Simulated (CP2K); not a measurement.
Cu2S under changes of volume

One of the cells (14.269 Å³/atom); the others are scaled copies at fixed shape and fractional positions:

```
Cu S
1.0
     3.92653    0.00000    0.00000
     1.96327    3.40048    0.00000
     1.96327    1.13349    3.20600
Cu S
2 1
Direct
  0.25000 0.25000 0.25000
  0.75000 0.75000 0.75000
  0.00000 0.00000 0.00000
```

The cell comes from a database or a generator and needn't be the stable form of this composition.

| Quantity | Value |
| --- | --- |
| Program | CP2K 2026.2 |
| Functional | PBE |
| Potentials or basis | POTENTIAL_UZH Cu GTH-PBE-q11, S GTH-PBE-q6; TZVP-MOLOPT-PBE-GTH basis |
| Density cutoff | 6123 eV |
| k mesh | 8 × 8 × 8 |
| Occupations | fermi-dirac, width 0.05 eV |
| Spin | no spin polarisation |

| volume (Å³/atom) | energy over the lowest point (meV/atom) | pressure (GPa) |
| --- | --- | --- |
| 13.413 | 32.35 | 9.9 |
| 13.698 | 17.41 | 7.0 |
| 13.984 | 7.40 | 4.4 |
| 14.269 | ? | ? |
| 14.554 | 0.00 | 0.0 |
| 14.840 | 1.70 | -1.8 |
| 15.125 | 6.46 | -3.5 |

Problem. What does the run at 14.269 Å³/atom give?

Solution. Energy over the lowest point 1.76 meV/atom; pressure 2.0 GPa.

Worked out: A Birch-Murnaghan fit of order 3 (a polynomial in V^(-2/3)) to the other rows has its minimum at 14.55 Å³/atom with B0 = V·E''(V) = 99 GPa and B' = 5.0. It gives 1.76 meV/atom at 14.269 Å³/atom, against the run's 1.76, and -dE/dV = 2.0 GPa, against 2.0.

Energies are extrapolated to zero smearing.

Caveats: the basis of atomic orbitals isn't converged, which shifts pressures, moduli and gaps; the run has no spin polarisation.

Run times: 7 timed runs behind this (PBE single point; inputs of 3 atoms) needed 96 s to 2.2 min of wall time each (median 1.7 min), on one thread of Intel Xeon 6975P-C (Granite Rapids). Launch command: `OMP_NUM_THREADS=1 cp2k.psmp -i cu2s_eos.inp -o cu2s_eos.out`. The hosts were shared with other jobs.
